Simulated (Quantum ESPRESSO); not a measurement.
# NaFeO2 (R-3m) in Quantum ESPRESSO: phonons with PBEsol

Aim: the phonons of NaFeO2 with PBEsol.

Program: Quantum ESPRESSO 7.5. These are calculated values, not measurements. Logs are shortened: lines on timing, memory, paths and dates and some standing lists are left out, and cuts for length are marked.

### 1 The crystal as given

Symmetry: R-3m, No. 166, trigonal system. Conventional cell: a = 3.018 Å, b = 3.018 Å, c = 16.011 Å, α = 90.00°, β = 90.00°, γ = 120.00°. Around Fe (site symmetry -3m) lie 6 O at 2.06 Å. Na (site symmetry -3m) has 6 O at 2.35 Å as nearest neighbours. O (site symmetry 3m) is surrounded by 3 Fe at 2.06 Å and 3 Na at 2.35 Å.

The cell is a database's computed one.

### 2 Phonons, PBEsol, collinear spin, ferromagnetic start

The input, pw.in:

```
&CONTROL
  calculation = 'scf'
  prefix = 'pwscf'
  outdir = './tmp'
  pseudo_dir = './pseudo'
  tprnfor = .true.
  tstress = .true.
  disk_io = 'low'
/
&SYSTEM
  ibrav = 0
  nat = 4
  ntyp = 3
  ecutwfc = 45
  ecutrho = 360
  nbnd = 30
  occupations = 'smearing'
  smearing = 'fd'
  degauss = 0.00367493
  nspin = 2
  starting_magnetization(1) = 0.1875
  starting_magnetization(2) = 0
  starting_magnetization(3) = 0
/
&ELECTRONS
  conv_thr = 8d-10
  electron_maxstep = 120
  mixing_beta = 0.3
/
ATOMIC_SPECIES
Fe    55.8450 fe_pbesol_v1.5.uspp.F.UPF
Na    22.9898 na_pbesol_v1.5.uspp.F.UPF
O     15.9990 o_pbesol_v1.2.uspp.F.UPF
CELL_PARAMETERS angstrom
   1.5090029946    0.8712232851    5.3370547170
  -1.5090029946    0.8712232851    5.3370547170
   0.0000000000   -1.7424465703    5.3370547170
ATOMIC_POSITIONS crystal
Fe     0.5000000000    0.5000000000    0.5000000000
Na     0.0000000000    0.0000000000    0.0000000000
O      0.2348611600    0.2348611600    0.2348611600
O      0.7651388400    0.7651388400    0.7651388400
K_POINTS automatic
4 4 4 1 1 1
```

The input, relax.in:

```
&CONTROL
  calculation = 'vc-relax'
  prefix = 'pwscf'
  outdir = './tmp'
  pseudo_dir = './pseudo'
  tprnfor = .true.
  tstress = .true.
  disk_io = 'low'
  nstep = 40
  forc_conv_thr = 0.0001
  etot_conv_thr = 1d-06
/
&SYSTEM
  ibrav = 0
  nat = 4
  ntyp = 3
  ecutwfc = 45
  ecutrho = 360
  nbnd = 30
  occupations = 'smearing'
  smearing = 'fd'
  degauss = 0.00367493
  nspin = 2
  starting_magnetization(1) = 0.1875
  starting_magnetization(2) = 0
  starting_magnetization(3) = 0
/
&ELECTRONS
  conv_thr = 8d-10
  electron_maxstep = 120
  mixing_beta = 0.3
/
&IONS
  ion_dynamics = 'bfgs'
/
&CELL
  cell_dynamics = 'bfgs'
  press = 0
  press_conv_thr = 0.2
/
ATOMIC_SPECIES
Fe    55.8450 fe_pbesol_v1.5.uspp.F.UPF
Na    22.9898 na_pbesol_v1.5.uspp.F.UPF
O     15.9990 o_pbesol_v1.2.uspp.F.UPF
CELL_PARAMETERS angstrom
   1.5090029946    0.8712232851    5.3370547170
  -1.5090029946    0.8712232851    5.3370547170
   0.0000000000   -1.7424465703    5.3370547170
ATOMIC_POSITIONS crystal
Fe     0.5000000000    0.5000000000    0.5000000000
Na     0.0000000000    0.0000000000    0.0000000000
O      0.2348611600    0.2348611600    0.2348611600
O      0.7651388400    0.7651388400    0.7651388400
K_POINTS automatic
4 4 4 1 1 1
```

The input, scf2.in:

```
&CONTROL
  calculation = 'scf'
  prefix = 'pwscf'
  outdir = './tmp'
  pseudo_dir = './pseudo'
  tprnfor = .true.
  tstress = .true.
  disk_io = 'low'
/
&SYSTEM
  ibrav = 0
  nat = 4
  ntyp = 3
  ecutwfc = 45
  ecutrho = 360
  nbnd = 30
  occupations = 'smearing'
  smearing = 'fd'
  degauss = 0.00367493
  nspin = 2
  starting_magnetization(1) = 0.1875
  starting_magnetization(2) = 0
  starting_magnetization(3) = 0
/
&ELECTRONS
  conv_thr = 1d-13
  electron_maxstep = 120
  mixing_beta = 0.3
  startingpot = 'file'
  startingwfc = 'file'
/
ATOMIC_SPECIES
Fe    55.8450 fe_pbesol_v1.5.uspp.F.UPF
Na    22.9898 na_pbesol_v1.5.uspp.F.UPF
O     15.9990 o_pbesol_v1.2.uspp.F.UPF
CELL_PARAMETERS angstrom
   1.4989298645    0.8654075608    5.3754763332
  -1.4989298645    0.8654075608    5.3754763332
   0.0000000000   -1.7308151216    5.3754763332
ATOMIC_POSITIONS crystal
Fe     0.5000000000    0.5000000000    0.5000000000
Na     0.0000000000    0.0000000000    0.0000000000
O      0.2340884855    0.2340884855    0.2340884855
O      0.7659115145    0.7659115145    0.7659115145
K_POINTS automatic
4 4 4 1 1 1
```

The input, ph.in:

```
phonons of NaFeO2
&INPUTPH
  prefix = 'pwscf'
  outdir = './tmp'
  tr2_ph = 1d-16
  fildyn = 'dyn'
  niter_ph = 60
  alpha_mix(1) = 0.4
/
0.0000000000 0.0000000000 0.0000000000
```

The input, dynmat.in:

```
&INPUT
  fildyn = 'dyn'
  asr = 'crystal'
  filout = 'dynmat.disp'
  fileig = 'dynmat.eig'
/
```

Potentials or basis: GBRV 1.5 PBEsol.

Command:

```bash
OMP_NUM_THREADS=1 pw.x -in pw.in > pw.out
OMP_NUM_THREADS=1 pw.x -in relax.in > relax.out
OMP_NUM_THREADS=1 pw.x -in scf2.in > scf2.out
OMP_NUM_THREADS=1 ph.x -in ph.in > ph.out
OMP_NUM_THREADS=1 dynmat.x -in dynmat.in > dynmat.out
```

pw.out:

```text
This program is part of the open-source Quantum ESPRESSO suite
     for quantum simulation of materials; please cite
[... 9 lines left out ...]
     --------------------
     sticks:   dense  smooth     PW     G-vecs:    dense   smooth      PW
     Sum        1673     835    267                32707    11551    2137

     Using Slab Decomposition

     bravais-lattice index     =            0
     lattice parameter (alat)  =      10.6095  a.u.
     unit-cell volume          =     284.0986 (a.u.)^3
     number of atoms/cell      =            4
     number of atomic types    =            3
     number of electrons       =        37.00
     number of Kohn-Sham states=           30
     kinetic-energy cutoff     =      45.0000  Ry
     charge density cutoff     =     360.0000  Ry
     scf convergence threshold =      8.0E-10
     mixing beta               =       0.3000
     number of iterations used =            8  plain     mixing
     Exchange-correlation= SLA  PW   PSX  PSC
                           (   1   4  10   8   0   0   0)

     celldm(1)=  10.609474  celldm(2)=   0.000000  celldm(3)=   0.000000
     celldm(4)=   0.000000  celldm(5)=   0.000000  celldm(6)=   0.000000

     crystal axes: (cart. coord. in units of alat)
               a(1) = (   0.268779   0.155180   0.950619 )
               a(2) = (  -0.268779   0.155180   0.950619 )
               a(3) = (   0.000000  -0.310359   0.950619 )

     reciprocal axes: (cart. coord. in units 2 pi/alat)
               b(1) = (  1.860265  1.074025  0.350649 )
               b(2) = ( -1.860265  1.074025  0.350649 )
               b(3) = (  0.000000 -2.148049  0.350649 )

     PseudoPot. # 1 for Fe read from file:
     fe_pbesol_v1.5.uspp.F.UPF
     Pseudo is Ultrasoft + core correction, Zval = 16.0
     Generated by new atomic code, or converted to UPF format
     Using radial grid of  861 points,  6 beta functions with:
                l(1) =   0
                l(2) =   0
                l(3) =   1
                l(4) =   1
                l(5) =   2
                l(6) =   2
     Q(r) pseudized with  8 coefficients,  rinner =    1.000   1.000   1.000
                                                       1.000   1.000

     PseudoPot. # 2 for Na read from file:
     na_pbesol_v1.5.uspp.F.UPF
     Pseudo is Ultrasoft, Zval =  9.0
     Generated by new atomic code, or converted to UPF format
     Using radial grid of  819 points,  5 beta functions with:
                l(1) =   0
                l(2) =   0
                l(3) =   1
                l(4) =   1
                l(5) =   2
     Q(r) pseudized with  8 coefficients,  rinner =    1.250   1.250   1.250
                                                       1.250   1.250

     PseudoPot. # 3 for O  read from file:
     o_pbesol_v1.2.uspp.F.UPF
     Pseudo is Ultrasoft + core correction, Zval =  6.0
     Generated by new atomic code, or converted to UPF format
     Using radial grid of  737 points,  5 beta functions with:
                l(1) =   0
                l(2) =   0
                l(3) =   1
                l(4) =   1
                l(5) =   2
     Q(r) pseudized with  8 coefficients,  rinner =    0.900   0.900   0.900
                                                       0.900   0.900

     atomic species   valence    mass     pseudopotential
     Fe               16.00    55.84500     Fe( 1.00)
     Na                9.00    22.98980     Na( 1.00)
     O                 6.00    15.99900     O ( 1.00)

     Starting magnetic structure
     atomic species   magnetization
     Fe              0.188
     Na              0.000
     O               0.000

     12 Sym. Ops., with inversion, found
[... 21 lines left out ...]

     Dense  grid:    32707 G-vectors     FFT dimensions: (  72,  72,  72)

     Smooth grid:    11551 G-vectors     FFT dimensions: (  45,  45,  45)

     Check: negative core charge=   -0.000009
     Generating pointlists ...
     new r_m :   0.1511 (alat units)  1.6029 (a.u.) for type    1
     new r_m :   0.1727 (alat units)  1.8318 (a.u.) for type    2
     new r_m :   0.1511 (alat units)  1.6029 (a.u.) for type    3

     Initial potential from superposition of free atoms

     starting charge      35.9936, renormalised to      37.0000
     Starting wfcs are   26 randomized atomic wfcs +    4 random wfcs

     Self-consistent Calculation

     iteration #  1     ecut=    45.00 Ry     beta= 0.30
     Davidson diagonalization with overlap
     ethr =  1.00E-02,  avg # of iterations =  5.8

     total energy              =    -409.86145692 Ry
     estimated scf accuracy    <       0.56699926 Ry
[... 174 lines left out ...]
     iteration # 19     ecut=    45.00 Ry     beta= 0.30
     Davidson diagonalization with overlap
     ethr =  2.77E-12,  avg # of iterations =  2.0

     Magnetic moment per site  (integrated on atomic sphere of radius R)
     atom   1 (R=0.151)  charge= 13.1948  magn=  3.6844
     atom   2 (R=0.173)  charge=  8.0021  magn=  0.0088
     atom   3 (R=0.151)  charge=  5.5808  magn=  0.3114
     atom   4 (R=0.151)  charge=  5.5808  magn=  0.3114

     End of self-consistent calculation

 ------ SPIN UP ------------

          k = 0.0000 0.0000 0.1315 (  1425 PWs)   bands (ev):

   -81.2010 -47.3174 -47.3174 -47.2668 -41.0510 -13.2472 -13.0755 -13.0755
    -9.7729  -8.4115   2.5202   3.3635   3.3635   5.2819   5.2819   6.4094
     6.8852   7.1416   7.1416   9.2953   9.2953  12.3810  15.8319  18.1394
    24.5764  24.5764  24.8193  26.4576  26.4576  27.1783

          k = 0.0000-0.5370 0.2192 (  1438 PWs)   bands (ev):

   -81.1989 -47.3396 -47.3228 -47.2635 -41.0393 -13.2197 -13.1858 -13.1011
    -9.2382  -8.4282   2.9182   3.4955   3.6571   4.0958   4.9738   5.8671
     6.6603   7.0342   7.1214   8.0996   9.1227  14.8633  17.1492  19.1302
    21.0896  21.7690  24.8510  25.3890  25.5359  26.7221

          k =-0.0000 1.0740-0.0438 (  1450 PWs)   bands (ev):

   -81.1969 -47.3618 -47.3283 -47.2602 -41.0276 -13.3520 -13.1266 -13.1222
    -8.5786  -8.5168   2.3635   3.6976   3.8853   3.9951   5.5268   5.6752
     5.8594   5.9711   6.3590   8.6666   9.1944  16.9098  17.9219  18.3836
    19.6134  21.5771  22.7626  25.2474  25.4807  26.8309

          k =-0.0000 0.5370 0.0438 (  1445 PWs)   bands (ev):

   -81.1989 -47.3396 -47.3228 -47.2635 -41.0393 -13.2222 -13.1808 -13.1011
    -9.2564  -8.4128   3.0905   3.3077   3.6600   4.0763   4.9716   5.9106
     6.7204   6.8074   7.0211   8.4789   9.1402  14.3874  17.7801  18.6073
    21.1783  21.7891  25.3858  25.4908  26.4691  26.6765

          k =-0.4651-0.2685 0.3068 (  1448 PWs)   bands (ev):

   -81.1989 -47.3396 -47.3229 -47.2635 -41.0393 -13.2229 -13.1857 -13.1011
    -9.1782  -8.4914   3.0222   3.3853   3.6669   4.1371   4.9685   5.8885
     6.6137   6.8506   6.9996   8.4649   9.1619  14.7463  17.0454  19.1297
    20.9949  21.7299  24.5860  25.4326  26.4942  26.5287
[... 10 lines left out ...]
   -81.1969 -47.3534 -47.3367 -47.2602 -41.0276 -13.2960 -13.1837 -13.1226
    -8.6546  -8.4446   2.9937   3.2217   4.1070   4.2001   4.2966   5.6366
     5.9546   6.2017   6.9601   8.5036   8.8021  16.8327  18.6535  19.2197
    19.9578  21.2035  22.5768  23.3450  24.8570  27.5656

          k = 0.9301 0.5370-0.2192 (  1453 PWs)   bands (ev):

   -81.1969 -47.3618 -47.3283 -47.2602 -41.0276 -13.3513 -13.1265 -13.1228
    -8.5923  -8.4997   2.2312   3.6962   3.8786   4.0561   5.4877   5.6750
     5.9690   6.0614   6.3098   8.8230   9.2048  16.0260  18.0298  18.3992
    20.0091  21.2343  23.3347  24.9379  25.5793  27.0539
[... 10 lines left out ...]
   -81.1989 -47.3396 -47.3229 -47.2635 -41.0393 -13.2201 -13.1910 -13.1011
    -9.1561  -8.5109   2.8927   3.5195   3.6639   4.1703   4.9706   5.8446
     6.6407   7.0124   7.0403   8.1251   9.1447  15.5864  16.1727  19.7071
    20.6242  22.0158  23.5980  25.4317  26.0371  26.8374

 ------ SPIN DOWN ----------

          k = 0.0000 0.0000 0.1315 (  1425 PWs)   bands (ev):

   -76.3590 -42.5988 -42.5873 -42.5873 -41.0426 -13.2238 -13.0666 -13.0666
    -9.2160  -7.8569   3.6049   5.3524   5.3524   7.3470   7.7094   7.7094
     9.3899   9.3899  10.0434  11.9297  11.9297  12.9342  16.3815  18.7653
    25.3352  25.3954  25.3954  26.9358  26.9358  27.5951

          k = 0.0000-0.5370 0.2192 (  1438 PWs)   bands (ev):

   -76.3564 -42.6166 -42.5943 -42.5941 -41.0310 -13.2055 -13.1681 -13.0919
    -8.6740  -7.8505   4.2051   4.6838   5.4803   5.5531   6.8918   7.3883
     9.4198   9.9741  10.2835  11.1107  11.8107  15.4692  17.7678  19.7797
    21.8633  22.4814  25.4667  26.1073  26.4195  26.9853

          k =-0.0000 1.0740-0.0438 (  1450 PWs)   bands (ev):

   -76.3539 -42.6458 -42.6013 -42.5895 -41.0193 -13.3346 -13.1171 -13.1106
    -7.9978  -7.9207   3.4133   4.4695   5.6329   5.6728   6.4165   6.5371
     9.2546  10.0295  10.2036  11.6582  11.9277  17.3671  18.5162  18.8312
    20.5622  22.3727  23.5017  25.9179  26.1699  27.1419

          k =-0.0000 0.5370 0.0438 (  1445 PWs)   bands (ev):

   -76.3564 -42.6167 -42.5943 -42.5941 -41.0310 -13.2072 -13.1643 -13.0919
    -8.6939  -7.8321   4.2882   4.6177   5.4004   5.5551   6.8888   7.4184
     9.4525   9.9694  10.2041  11.4134  11.8199  14.8880  18.3833  19.3501
    21.9983  22.2874  26.2112  26.4362  26.7597  27.1162

          k =-0.4651-0.2685 0.3068 (  1448 PWs)   bands (ev):

   -76.3564 -42.6167 -42.5943 -42.5942 -41.0310 -13.2073 -13.1687 -13.0919
    -8.6171  -7.9114   4.3254   4.4999   5.5720   5.6382   6.8645   7.2713
     9.4034   9.9629  10.1997  11.3698  11.8392  15.2375  17.8663  19.7359
    21.5734  22.4258  25.4331  26.5093  26.7660  26.9825
[... 10 lines left out ...]
   -76.3539 -42.6347 -42.6125 -42.5895 -41.0193 -13.2806 -13.1720 -13.1109
    -8.0767  -7.8458   4.0493   4.4260   5.1977   5.6366   5.8891   6.5679
     9.7022  10.1033  10.1485  11.4565  11.7102  17.2624  19.0666  20.0530
    20.8988  21.9372  23.0869  23.9338  25.4942  28.1389

          k = 0.9301 0.5370-0.2192 (  1453 PWs)   bands (ev):

   -76.3539 -42.6458 -42.6013 -42.5895 -41.0193 -13.3340 -13.1171 -13.1111
    -7.9881  -7.9269   3.2350   4.4125   5.6340   5.8770   6.5336   6.6369
     9.1530  10.0291  10.1997  11.7600  11.9389  16.4025  18.5602  19.3227
    20.5803  22.0754  24.1743  25.6689  25.9782  27.5675
[... 10 lines left out ...]
   -76.3564 -42.6166 -42.5943 -42.5942 -41.0309 -13.2054 -13.1727 -13.0919
    -8.5927  -7.9342   4.2235   4.5812   5.5699   5.7447   6.8675   7.2135
     9.3669   9.9674  10.2828  11.0890  11.8301  16.0730  17.0294  20.3341
    21.1882  22.8951  24.2790  26.4742  26.5616  27.0357

     the Fermi energy is     9.2627 ev

!    total energy              =    -409.93202802 Ry
     estimated scf accuracy    <          2.3E-11 Ry
     smearing contrib. (-TS)   =      -0.00177952 Ry
     internal energy E=F+TS    =    -409.93024850 Ry

     The total energy is F=E-TS. E is the sum of the following terms:
     one-electron contribution =    -242.71582726 Ry
     hartree contribution      =     137.93041126 Ry
     xc contribution           =     -57.56476121 Ry
     ewald contribution        =    -247.58007129 Ry

     total magnetization       =     4.67 Bohr mag/cell
     absolute magnetization    =     4.67 Bohr mag/cell

     convergence has been achieved in  19 iterations

     Forces acting on atoms (cartesian axes, Ry/au):

     atom    1 type  1   force =     0.00000000    0.00000000   -0.00000000
     atom    2 type  2   force =     0.00000000   -0.00000000    0.00000000
     atom    3 type  3   force =    -0.00000000   -0.00000000   -0.00672063
     atom    4 type  3   force =     0.00000000   -0.00000000    0.00672063

     Total force =     0.009504     Total SCF correction =     0.000001

     Computing stress (Cartesian axis) and pressure

          total   stress  (Ry/bohr**3)                   (kbar)     P=      -10.21
  -0.00010834   0.00000000  -0.00000000          -15.94        0.00       -0.00
   0.00000000  -0.00010834  -0.00000000            0.00      -15.94       -0.00
   0.00000000  -0.00000000   0.00000849            0.00       -0.00        1.25

=------------------------------------------------------------------------------=
   JOB DONE.
=------------------------------------------------------------------------------=
```

It took 26 min on 1 thread of Intel Xeon Platinum 8488C (Sapphire Rapids), shared host; peak memory 0.42 GiB.

What came out:

| Quantity | Value |
| --- | --- |
| Free energy | -5577.4138 eV |
| Relaxed volume | 10.46 Å³/atom |
| Relaxed cell | a = 5.647 Å, b = 5.647 Å, c = 5.647 Å, α = 30.78°, β = 30.78°, γ = 30.78° |
| Space group after relaxing (to 0.05 Å) | R-3m (No. 166) |
| Pressure after relaxing | 0.0 GPa |
| Band gap on the k mesh | none (metal or under the smearing width) |
| Net moment | 4.53 μB per cell |
| Absolute moment | 4.53 μB per cell |
| Site moments | Fe +3.61; Na +0.01; O +0.28 μB |
| Valence electrons inside the program's atomic spheres | Fe 13.19; Na 8.00; O 5.58 |
| Highest phonon frequency at Γ | 473 cm⁻¹ |

The path:
```csv
step,energy change (eV),largest force (eV/Å),pressure (GPa),volume (Å³)
1,0.0000,0.1728,-1.02,42.10
2,-0.0027,0.1025,-0.30,41.88
3,-0.0043,0.0333,0.24,41.72
4,-0.0047,0.0065,0.28,41.71
5,-0.0049,0.0022,0.16,41.77
6,-0.0049,0.0005,0.05,41.82
7,-0.0049,0.0016,0.00,41.84
```

Final structure:
```
Fe Na O
1.0
     1.49893    0.86541    5.37548
    -1.49893    0.86541    5.37548
     0.00000   -1.73082    5.37548
Fe Na O
1 1 2
Cartesian
  0.0000 0.0000 8.0632
  0.0000 0.0000 0.0000
  0.0000 0.0000 3.7750
  0.0000 0.0000 12.3514
```

Phonon frequencies in cm⁻¹ (negative: imaginary):
```
              q point                               frequencies
(0.000, 0.000, 0.000)  -7 4 4 41 41 171 171 291 291 295 458 473
```

Optical modes at Γ, degenerate ones joined:
```tsv
cm⁻¹	components	symmetry	active in
41	2	Eg	Raman
171	2	Eu	IR
291	2	Eu	IR
295	1	A2u	IR
458	1	A2u	IR
473	1	A1g	Raman
```

Caveat: the k mesh is coarse (spacing up to 0.61 Å⁻¹), so the values aren't converged; a cell with one magnetic atom can't hold antiferromagnetic order, which such compounds often take; semilocal functionals often make such compounds metallic where correlation or magnetic order opens a gap, which also shifts bond lengths. With open d or f shells a metallic result of PBEsol can be an artefact of self-interaction; +U or a hybrid may open a gap.
